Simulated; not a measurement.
# Ti2O (P-3m1): further runs

One crystal, Ti2O, is run at these levels: PBEsol; tasks: relaxation of cell and atoms.

Everything below comes from runs of the program. Logs are shortened: lines on timing, memory, paths and dates and some standing lists are left out, and cuts for length are marked.

## Step 1: The structure

The structure is trigonal, space group P-3m1 (No. 164). Conventional cell: a = 2.919 Å, b = 2.919 Å, c = 4.713 Å, α = 90.00°, β = 90.00°, γ = 120.00°. Ti (site symmetry 3m) has 3 O at 2.14 Å as nearest neighbours. Around O (site symmetry -3m) lie 6 Ti at 2.14 Å.

## Step 2: Relaxation of cell and atoms, PBEsol

input.yaml reads:

```yaml
crystal:
  lattice:
    - [2.9194, 0.0, 0.0]
    - [-1.4597, 2.5282745638, 0.0]
    - [0.0, 0.0, 4.713]
  atoms:
    - { symbol: Ti, position: [0.3333333333, 0.6666666667, 0.72126] }
    - { symbol: Ti, position: [0.6666666667, 0.3333333333, 0.27874] }
    - { symbol: O, position: [0.0, 0.0, 0.0] }
kpoints:
  mp_grid: { grid: [10, 10, 6] }
scf:
  occupations: { method: fermi_dirac, width: 0.05 }
hamiltonian:
  xc: pbesol
  pseudopotentials: { kind: all_electron, lapw: { basis_error: 0.002 } }
output:
  forces: true
  stress: true
relax:
  f_tol: 0.01
  max_steps: 60
  cell: {}
```

Potentials or basis: all-electron LAPW, scalar-relativistic.

The run is started by

```bash
$ dft run input.yaml --threads 2 --pin off --max-ram 8192MiB --backend cpu --events-out ev --progress --plain --runs-dir out
```

Log:

```text
Warning: RAYON_NUM_THREADS=2 ignored (pool sized by the plan → 2); use --threads N
The last accepted step is kept in <dir> (removed where the run ends without a failure and the disk answers)
LAPW: plane waves up to 9.415 Å⁻¹, error target 2.0e-3 eV per atom; small_component_spin mean_spin; O in spheres of 0.957 Å, 8 of its electrons in bands, Dirac shells []; Ti in spheres of 1.116 Å, 18 of its electrons in bands, Dirac shells [] (how accurate: hamiltonian.pseudopotentials.lapw.basis_error, Limitations)
Engine: dft, aarch64-unknown-linux-gnu
Pseudopotentials: kind: all_electron
Pseudopotential: Ti, LAPW, valence charge 18, lapw/all_electron/scalar/gaussian/Ti, Koelling and Harmon's equation, gaussian nucleus
Pseudopotential: O, LAPW, valence charge 8, lapw/all_electron/scalar/gaussian/O, Koelling and Harmon's equation, gaussian nucleus
Functional definition: PBEsol
  exchange = pbesol_x
  correlation = pbesol_c
Crystal: 3 atoms, lattice volume = 34.787 Å³
Basis set: ecut = 337.7596742439213 eV, 513 PW (Γ), exchange–correlation at level 2
Bands: 27, of which v1, the nominal top of the filled ones, is band 22 counted from 1 (21 counted from 0)
Symmetry: 12 space group operations
Space group: P-3m1 (ITA 164), of the structure as read, at distance tolerance 3.3e-5 Å
k-points: 72 of 600
Non-local potential: Ti, projectors of the file, none
Non-local potential: O, projectors of the file, none
Initial density: superposition of atomic densities (chi_scale 0.1, normalization cell, long waves kept (reshape's long-wave potential 0.16 eV rms))
Initial wavefunctions: plane waves of lowest kinetic energy (no species holds an atomic orbital)
Functional: x = pbesol(κ = 0.804, μ = 0.12345679012345678), c = pbesol(β = 0.046)
iter 1 solved again at ethr=5.88e-3 eV; its pass at ethr=1.00e-1 eV (dr2=2.59e0 eV) is discarded
SCF iter   1: F=—  HF=-48461.433720 eV  |F-HF|=—  |Δ(HF+E_count)|=         —  Δρ=8.23e-2  dr2=2.59e0  ethr=5.88e-3  ⟨swp⟩=2.0  Hψ=12313  notcnv=0
preconditioner: auto → Kerker (q_TF=auto, 2.837 Å⁻¹)  [metal: Δε(μ)=0.076 eV  Ē_g=9.402 eV  σ=0.050 eV  W_gap=0.33  n_scr=22 (ndim 8)  ℏωp=23.6 eV  f_vac=0.000  D(μ)=0.58/eV (n_scr^D=2)]
SCF iter   2: F=—  HF=-48460.413226 eV  |F-HF|=—  |Δ(HF+E_count)|=    1.02e0  Δρ=3.01e-2  dr2=1.06e0  ethr=5.88e-3  ⟨swp⟩=3.0  Hψ=6201  notcnv=0
SCF iter   3: F=—  HF=-48460.188381 eV  |F-HF|=—  |Δ(HF+E_count)|=   2.25e-1  Δρ=2.94e-2  dr2=5.75e-1  ethr=2.42e-3  ⟨swp⟩=2.0  Hψ=6354  notcnv=0
SCF iter   4: F=—  HF=-48460.064755 eV  |F-HF|=—  |Δ(HF+E_count)|=   1.24e-1  Δρ=8.99e-3  dr2=1.04e-1  ethr=1.31e-3  ⟨swp⟩=2.2  Hψ=5945  notcnv=0
SCF iter   5: F=—  HF=-48460.036866 eV  |F-HF|=—  |Δ(HF+E_count)|=         —  Δρ=4.45e-3  dr2=1.50e-2  ethr=2.36e-4  ⟨swp⟩=3.0  Hψ=6545  notcnv=0
the basis was enlarged: its passes take 160.0 KiB over the memory plan, 2 of 2 planned eigensolver slots
iter 6 solved again at ethr=1.80e-6 eV; its pass at ethr=3.41e-5 eV (dr2=7.91e-4 eV) is discarded
SCF iter   6: F=—  HF=-48460.032055 eV  |F-HF|=—  |Δ(HF+E_count)|=   4.81e-3  Δρ=1.11e-3  dr2=7.84e-4  ethr=1.80e-6  ⟨swp⟩=2.0  Hψ=10335  notcnv=0
SCF iter   7: F=—  HF=-48460.031653 eV  |F-HF|=—  |Δ(HF+E_count)|=   4.02e-4  Δρ=4.82e-4  dr2=1.03e-4  ethr=1.78e-6  ⟨swp⟩=3.0  Hψ=6295  notcnv=0
SCF iter   8: F=—  HF=-48460.031589 eV  |F-HF|=—  |Δ(HF+E_count)|=   6.45e-5  Δρ=2.60e-4  dr2=3.90e-5  ethr=2.35e-7  ⟨swp⟩=2.0  Hψ=6068  notcnv=0
SCF iter   9: F=—  HF=-48460.031570 eV  |F-HF|=—  |Δ(HF+E_count)|=   1.80e-5  Δρ=1.03e-4  dr2=5.97e-6  ethr=8.87e-8  ⟨swp⟩=2.2  Hψ=6086  notcnv=0
SCF iter  10: F=-48460.031568 eV  HF=-48460.031568 eV  |F-HF|=4.25e-8  |Δ(HF+E_count)|=   2.22e-6  Δρ=1.29e-5  dr2=6.65e-8  ethr=1.36e-8  ⟨swp⟩=2.1  Hψ=6075  notcnv=0
SCF 1 converged in 10 iterations: F = -48460.031568 eV  dr2 = 6.65e-8
relax step   1: F+E_penalty+E_count = -48460.03156821 eV  Δ(F+E_penalty+E_count) = +0.000e0 eV  max|allowed force component| = 1.331e0 eV/Å  Δτ_max = 0.0000 Å  P = +4.440 GPa  Ω = 34.787 Å³  (10 SCF iters, accepted)
Crystal: 3 atoms, lattice volume = 36.496 Å³
Basis set: ecut = 327.127726747036 eV, 513 PW (Γ), exchange–correlation at level 2
Initial density: handed on by an earlier stage of this run
[... 19 lines left out ...]
SCF iter   2: F=—  HF=-48460.132155 eV  |F-HF|=—  |Δ(HF+E_count)|=   5.98e-4  Δρ=1.30e-3  dr2=6.99e-4  ethr=5.34e-6  ⟨swp⟩=2.0  Hψ=6073  notcnv=0
SCF iter   3: F=—  HF=-48460.132031 eV  |F-HF|=—  |Δ(HF+E_count)|=   1.24e-4  Δρ=8.83e-4  dr2=4.01e-4  ethr=1.59e-6  ⟨swp⟩=2.0  Hψ=6073  notcnv=0
iter 4 solved again at ethr=7.51e-8 eV; its pass at ethr=9.11e-7 eV (dr2=3.30e-5 eV) is discarded
[... 9 lines left out ...]
SCF iter   1: F=—  HF=-48460.132919 eV  |F-HF|=—  |Δ(HF+E_count)|=         —  Δρ=6.47e-4  dr2=2.14e-4  ethr=4.82e-7  ⟨swp⟩=4.0  Hψ=11633  notcnv=0
preconditioner: auto → Kerker (q_TF=auto, 2.826 Å⁻¹)  [metal: Δε(μ)=0.024 eV  Ē_g=8.475 eV  σ=0.050 eV  W_gap=0.12  n_scr=22 (ndim 8)  ℏωp=23.3 eV  f_vac=0.000  D(μ)=0.96/eV (n_scr^D=2)]
SCF iter   2: F=—  HF=-48460.132870 eV  |F-HF|=—  |Δ(HF+E_count)|=   4.89e-5  Δρ=3.87e-4  dr2=1.02e-4  ethr=4.82e-7  ⟨swp⟩=2.0  Hψ=6073  notcnv=0
SCF iter   3: F=—  HF=-48460.132852 eV  |F-HF|=—  |Δ(HF+E_count)|=   1.80e-5  Δρ=2.18e-4  dr2=2.69e-5  ethr=2.33e-7  ⟨swp⟩=2.0  Hψ=6073  notcnv=0
SCF iter   4: F=—  HF=-48460.132840 eV  |F-HF|=—  |Δ(HF+E_count)|=   1.23e-5  Δρ=9.43e-5  dr2=1.10e-5  ethr=6.12e-8  ⟨swp⟩=2.2  Hψ=6087  notcnv=0
iter 5 solved again at ethr=2.12e-9 eV; its pass at ethr=2.50e-8 eV (dr2=9.33e-7 eV) is discarded
SCF iter   5: F=—  HF=-48460.132837 eV  |F-HF|=—  |Δ(HF+E_count)|=   2.82e-6  Δρ=3.25e-5  dr2=9.28e-7  ethr=2.12e-9  ⟨swp⟩=2.0  Hψ=10090  notcnv=0
SCF iter   6: F=—  HF=-48460.132837 eV  |F-HF|=—  |Δ(HF+E_count)|=   2.74e-7  Δρ=1.61e-5  dr2=1.30e-7  ethr=2.11e-9  ⟨swp⟩=2.9  Hψ=6183  notcnv=0
SCF iter   7: F=-48460.132837 eV  HF=-48460.132837 eV  |F-HF|=3.60e-9  |Δ(HF+E_count)|=   1.95e-9  Δρ=3.35e-6  dr2=7.10e-9  ethr=2.94e-10  ⟨swp⟩=3.0  Hψ=6241  notcnv=0
SCF 4 converged in 7 iterations: F = -48460.132837 eV  dr2 = 7.10e-9
relax step   4: F+E_penalty+E_count = -48460.13283657 eV  Δ(F+E_penalty+E_count) = -9.220e-4 eV  max|allowed force component| = 1.769e-2 eV/Å  Δτ_max = 0.0025 Å  P = +0.058 GPa  Ω = 35.659 Å³  (7 SCF iters, accepted)
Crystal: 3 atoms, lattice volume = 35.668 Å³
Basis set: ecut = 332.1717778769055 eV, 513 PW (Γ), exchange–correlation at level 2
iter 1 solved again at ethr=4.41e-9 eV; its pass at ethr=1.00e-1 eV (dr2=1.94e-6 eV) is discarded
SCF iter   1: F=—  HF=-48460.132871 eV  |F-HF|=—  |Δ(HF+E_count)|=         —  Δρ=1.37e-4  dr2=2.96e-5  ethr=4.41e-9  ⟨swp⟩=5.0  Hψ=11989  notcnv=0
eigensolver tolerance schedule calibrated: the retry pair's looser diagonalisation under-reported the residual by θ = 0.93 (0.13/decade); ethr = c·dr2/N_el runs at the constant in force after the calibration composes with the one it found (an armed cap, an earlier calibration), c = 6.2e-2
preconditioner: auto → Kerker (q_TF=auto, 2.825 Å⁻¹)  [metal: Δε(μ)=0.022 eV  Ē_g=8.478 eV  σ=0.050 eV  W_gap=0.11  n_scr=22 (ndim 8)  ℏωp=23.3 eV  f_vac=0.000  D(μ)=0.96/eV (n_scr^D=2)]
SCF iter   2: F=—  HF=-48460.132863 eV  |F-HF|=—  |Δ(HF+E_count)|=   7.56e-6  Δρ=9.34e-5  dr2=1.28e-5  ethr=4.41e-9  ⟨swp⟩=3.0  Hψ=6526  notcnv=0
SCF iter   3: F=—  HF=-48460.132861 eV  |F-HF|=—  |Δ(HF+E_count)|=   1.96e-6  Δρ=6.86e-5  dr2=7.26e-6  ethr=4.41e-9  ⟨swp⟩=3.0  Hψ=6457  notcnv=0
SCF iter   4: F=—  HF=-48460.132859 eV  |F-HF|=—  |Δ(HF+E_count)|=   2.05e-6  Δρ=1.79e-5  dr2=2.14e-7  ethr=4.41e-9  ⟨swp⟩=3.0  Hψ=6465  notcnv=0
SCF iter   5: F=-48460.132859 eV  HF=-48460.132859 eV  |F-HF|=8.27e-9  |Δ(HF+E_count)|=   7.51e-8  Δρ=8.92e-6  dr2=2.31e-8  ethr=3.01e-10  ⟨swp⟩=3.0  Hψ=6313  notcnv=0
SCF 5 converged in 5 iterations: F = -48460.132859 eV  dr2 = 2.31e-8
relax step   5: F+E_penalty+E_count = -48460.13285904 eV  Δ(F+E_penalty+E_count) = -2.248e-5 eV  max|allowed force component| = 3.254e-3 eV/Å  Δτ_max = 0.0009 Å  P = +0.029 GPa  Ω = 35.668 Å³  (5 SCF iters, accepted)
iter 1 solved again at ethr=5.92e-11 eV; its pass at ethr=1.00e-1 eV (dr2=2.61e-8 eV) is discarded
SCF iter   1: F=—  HF=-48460.132866 eV  |F-HF|=—  |Δ(HF+E_count)|=         —  Δρ=9.51e-6  dr2=2.18e-8  ethr=5.92e-11  ⟨swp⟩=5.5  Hψ=12914  notcnv=0  reapply=21
preconditioner: auto → Kerker (q_TF=auto, 2.825 Å⁻¹)  [metal: Δε(μ)=0.021 eV  Ē_g=8.477 eV  σ=0.050 eV  W_gap=0.10  n_scr=22 (ndim 8)  ℏωp=23.3 eV  f_vac=0.000  D(μ)=0.96/eV (n_scr^D=2)]
SCF iter   2: F=-48460.132863 eV  HF=-48460.132863 eV  |F-HF|=1.77e-8  |Δ(HF+E_count)|=   3.30e-6  Δρ=6.15e-6  dr2=1.30e-8  ethr=4.95e-11  ⟨swp⟩=3.0  Hψ=6947  notcnv=0
SCF 6 converged in 2 iterations: F = -48460.132863 eV  dr2 = 1.30e-8
relax step   6: F+E_penalty+E_count = -48460.13286277 eV  Δ(F+E_penalty+E_count) = -3.725e-6 eV  max|allowed force component| = 3.261e-3 eV/Å  Δτ_max = 0.0000 Å  P = +0.029 GPa  Ω = 35.668 Å³  stress off target by 3.22e-2 GPa  SCF on the basis re-selected at this cell (its energy is not comparable with the rows above)  (2 SCF iters)
basis re-selected at this cell: Δ(F+E_penalty+E_count) = -3.725e-6 eV, ΔP = -0.000 GPa vs the last step (what re-selecting the basis moved, after the strain that the cell walked since its last selection, with what the two solves' SCF thresholds leave and, on support functions, any second-order correction that the steps lacked; it is no measure of the basis error at this ecutwfc). This SCF's stress stands 3.22e-2 GPa from its target on what of the cell is left free (relax.cell.stress_tol is 5.00e-2 GPa) and its largest allowed force component is 3.26e-3 eV/Å (relax.f_tol is 1.00e-2 eV/Å): within both
SCF converged after 2 iterations
Free energy (F): -48460.132863 eV
Harris-Foulkes:  -48460.132863 eV  (|F-HF|=1.77e-8)
Internal energy: -48460.124753 eV  (E = F + TS)
E sigma→0 (E₀):  -48460.128808 eV
Entropy (-TS):   -0.008109 eV (-2.703 meV/atom)
Fermi energy:    15.984575 eV
--- Per-component energies (eV) ---
  E_band       = -6289.035568
  E_kinetic    = 48897.406213
  E_xc         = -2471.838348
  E_electrostatic = -94885.692618  (all electrons and nuclei)
  E_smearing   = -0.008109  (= −TS)
  E_closure    = 0.000000  (closes the sum)
  E_atoms      = -48434.729578  (free atoms, spherical and without spin; not in F)
  Σ components = -48460.132863   (vs F -48460.132863, Δ=0.00e0)
  Basis errors (estimates in eV, not in F): energy 6.5e-4 per atom: plane waves 5.7e-4 (3.3e-4 summed), levels above the bands 2.4e-15, relativity 3.6e-8, radial functions 8.2e-5, core shells 2.3e-6; eigenvalues (radial functions only) 1.8e-6; not estimated: angular momenta, meshes, grids; target (lapw.basis_error) 2.0e-3; muffin-tin radii O 0.965 Å, Ti 1.125 Å
--- Forces (eV/Å), atoms counted from 1 ---
  atom   1  Ti     0.00000000    -0.00000000     0.00326060
  atom   2  Ti    -0.00000000     0.00000000    -0.00326060
  atom   3  O      0.00000000    -0.00000000     0.00000000
  max |Σ_I F_I| component: 4.63e-18 eV/Å
--- Stress (GPa, compression-positive) ---
        0.032163       0.000000      -0.000000
        0.000000       0.032163       0.000000
       -0.000000       0.000000       0.023288
  P = ⅓ Tr σ = 0.0292 GPa (0.292 kbar)
--- Relaxed structure (5 steps of the walk, 5 accepted, 1 SCFs on fresh bases) ---
  F+E_penalty+E_count = -48460.13286277 eV   max|allowed force component| = 3.261e-3 eV/Å   (the final SCF, on the basis selected at the relaxed cell)
  cell:  # Å, volume = 35.6683 Å³
    - [2.953108092421906, -7.46364705318413e-33, 5.094335064973799e-18]
    - [-1.476554046210953, 2.5574666281587746, -2.5471675324869005e-18]
    - [8.224156046194724e-18, -1.2280822546327136e-33, 4.722734799896133]
  atoms:
    - { symbol: Ti, position: [0.3333333333333333, 0.6666666666666666, 0.7374646272239123] }
    - { symbol: Ti, position: [0.6666666666666666, 0.3333333333333333, 0.26253537277608774] }
    - { symbol: O, position: [6.356025801174664e-35, 1.3628302441748594e-34, -7.668167285419793e-21] }
```

Run time: 40 s. Hardware: 2 threads of Arm Neoverse V2, shared host; peak memory 0.46 GiB.

Results:

```yaml
Free_energy: -48460.1329 eV
Relaxed_volume: 11.89 Å³/atom
Relaxed_cell: a = 2.953 Å, b = 2.953 Å, c = 4.723 Å, α = 90.00°, β = 90.00°, γ = 120.00°
Space_group_after_relaxing_to_0.05_Å: P-3m1 (No. 164)
Energy_gained_by_relaxing: 33.8 meV/atom
Ionic_steps: 6
Pressure_after_relaxing: 0.0 GPa
Largest_force_after_relaxing: 0.003 eV/Å
```

Forces on the atoms (eV/Å):
```
Ti   0.000  0.000  0.003
Ti   0.000  0.000 -0.003
O    0.000  0.000  0.000
```

The path:
| step | energy change (eV) | largest force (eV/Å) | volume (Å³) |
| --- | --- | --- | --- |
| 1 | 0.0000 | 1.3306 | 34.79 |
| 2 | -0.0735 | 0.0785 | 36.50 |
| 3 | -0.1003 | 0.0186 | 35.78 |
| 4 | -0.1013 | 0.0177 | 35.66 |
| 5 | -0.1013 | 0.0033 | 35.67 |
| 6 | -0.1013 | 0.0033 | 35.67 |

Final structure:
```
Ti O
1.0
     2.95311    0.00000    0.00000
    -1.47655    2.55747    0.00000
     0.00000    0.00000    4.72273
Ti O
2 1
Direct
  0.33333 0.66667 0.73746
  0.66667 0.33333 0.26254
  0.00000 0.00000 0.00000
```

Zero-point motion and thermal expansion aren't in these numbers.

## Step 3: Relaxation of cell and atoms, PBEsol, target pressure 5 GPa, at which the enthalpy is minimised

input.yaml, as its differences from that of step 2:

```diff
@@ -22,2 +22,2 @@
   max_steps: 60
-  cell: {}
+  cell: { p_target: 5 }
```

Potentials or basis: all-electron LAPW, scalar-relativistic.

The run is started by

```bash
$ dft run input.yaml --threads 2 --pin off --max-ram 8192MiB --backend cpu --events-out ev --progress --plain --runs-dir out
```

Run time: 46 s. Hardware: 2 threads of Arm Neoverse V2, shared host; peak memory 0.45 GiB.

The run converged. Its results:

* Free energy: -48460.1199 eV
* Relaxed volume: 11.61 Å³/atom
* Relaxed cell: a = 2.928 Å, b = 2.928 Å, c = 4.690 Å, α = 90.00°, β = 90.00°, γ = 120.00°
* Space group after relaxing (to 0.05 Å): P-3m1 (No. 164)
* Energy change on relaxing (the enthalpy is what falls): -29.4 meV/atom
* Ionic steps: 7
* Pressure after relaxing: 5.0 GPa

Step by step:
```
step  energy change (eV)  largest force (eV/Å)  volume (Å³)
   1              0.0000                1.3306        34.79
   2             -0.0799                0.0213        35.50
   3             -0.0854                0.0281        34.78
   4             -0.0882                0.0361        34.82
   5             -0.0881                0.0046        34.82
   6             -0.0883                0.0001        34.82
   7             -0.0883                0.0001        34.82
```

Final structure:
```
CELL_PARAMETERS angstrom
2.92800 0.00000 0.00000
-1.46400 2.53572 0.00000
0.00000 0.00000 4.69045
ATOMIC_POSITIONS crystal
Ti 0.33333 0.66667 0.73648
Ti 0.66667 0.33333 0.26352
O 0.00000 0.00000 0.00000
```

## Step 4: Relaxation of cell and atoms, PBEsol, target pressure 10 GPa, at which the enthalpy is minimised

input.yaml, as its differences from that of step 3:

```diff
@@ -22,2 +22,2 @@
   max_steps: 60
-  cell: { p_target: 5 }
+  cell: { p_target: 10 }
```

The run is started by

```bash
$ dft run input.yaml --threads 2 --pin off --max-ram 8192MiB --backend cpu --events-out ev --progress --plain --runs-dir out
```

It took 40 s on 2 threads of Arm Neoverse V2, shared host; peak memory 0.45 GiB.

It converged, with:

* Free energy: -48460.0849 eV
* Relaxed volume: 11.36 Å³/atom
* Relaxed cell: a = 2.905 Å, b = 2.905 Å, c = 4.661 Å, α = 90.00°, β = 90.00°, γ = 120.00°
* Space group after relaxing (to 0.05 Å): P-3m1 (No. 164)
* Energy change on relaxing (the enthalpy is what falls): -17.8 meV/atom
* Ionic steps: 6
* Pressure after relaxing: 10.0 GPa

Step by step:
```csv
step,energy change (eV),largest force (eV/Å),volume (Å³)
1,0.0000,1.3306,34.79
2,-0.0505,0.0697,34.52
3,-0.0451,0.0956,34.00
4,-0.0570,0.0199,34.13
5,-0.0533,0.0001,34.07
6,-0.0533,0.0001,34.07
```

Final structure:
```
Ti O
1.0
     2.90517    0.00000    0.00000
    -1.45259    2.51595    0.00000
     0.00000    0.00000    4.66144
Ti O
2 1
Direct
  0.33333 0.66667 0.73557
  0.66667 0.33333 0.26443
  0.00000 0.00000 0.00000
```

## Step 5: Summary

| cell | pressure (GPa) |
| --- | --- |
| relaxed | 0.0 |
| relaxed to 5 GPa | 5.0 |
| relaxed to 10 GPa | 10.0 |

Alike in all rows: task relaxation of cell and atoms; level PBEsol; potentials or basis all-electron LAPW, scalar-relativistic; no spin polarisation; k mesh 10 × 10 × 6; smearing fermi-dirac 0.05 eV; basis error allowed 0.002 eV/atom.

Compare energies only between runs with the same functional and basis.
